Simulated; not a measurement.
Wanted: the native input for a run.

```yaml
Task: single point
Functional: PBE
Potentials_or_basis: built-in PAW
Cutoff: "420 eV (not typed: the program's choice for these potentials)"
k_mesh: 10 × 10 × 5
Occupations: fermi-dirac, width 0.05 eV
Spin: collinear spin, random start
Starting_moments: "[-2.11, 0.0, 0.0] μB"
```

Crystal: FeSi2 (Linzhiite).

```
Fe Si
1.0
     2.68400    0.00000    0.00000
     0.00000    2.68400    0.00000
     0.00000    0.00000    5.12800
Fe Si
1 2
Direct
  0.00000 0.00000 0.00000
  0.50000 0.50000 0.73000
  0.50000 0.50000 0.27000
```

These files were run (other wordings do the same):

input.yaml

```yaml
crystal:
  lattice:
    - [2.684, 0.0, 0.0]
    - [0.0, 2.684, 0.0]
    - [0.0, 0.0, 5.128]
  atoms:
    - { symbol: Fe, position: [0.0, 0.0, 0.0], spin: -2.11 }
    - { symbol: Si, position: [0.5, 0.5, 0.73] }
    - { symbol: Si, position: [0.5, 0.5, 0.27] }
hamiltonian:
  xc: pbe
  pseudopotentials: { kind: paw }
magnetization:
  spin_polarized: true
kpoints:
  mp_grid: { grid: [10, 10, 5] }
scf:
  occupations: { method: fermi_dirac, width: 0.05 }
output:
  forces: true
  stress: true
  eigenvalues: true
```

Potentials or basis: built-in PAW.

Run with:

```bash
$ dft run input.yaml --threads 2 --pin off --max-ram 5632MiB --backend cpu --events-out ev --progress --plain --runs-dir out
```

It gave:

- Pressure: 3.6 GPa
- Largest force: 0.462 eV/Å
- Band gap on the k mesh: none (metal or under the smearing width)
- Net moment: -0.09 μB per cell
- Absolute moment: 0.12 μB per cell
- Site moments: Fe -0.10; Si +0.00 μB

Caveat: the starting moments weren't kept.

Run time: 6.5 s on 2 threads of Arm Neoverse N1, with other jobs on the host, peak memory 0.36 GiB.
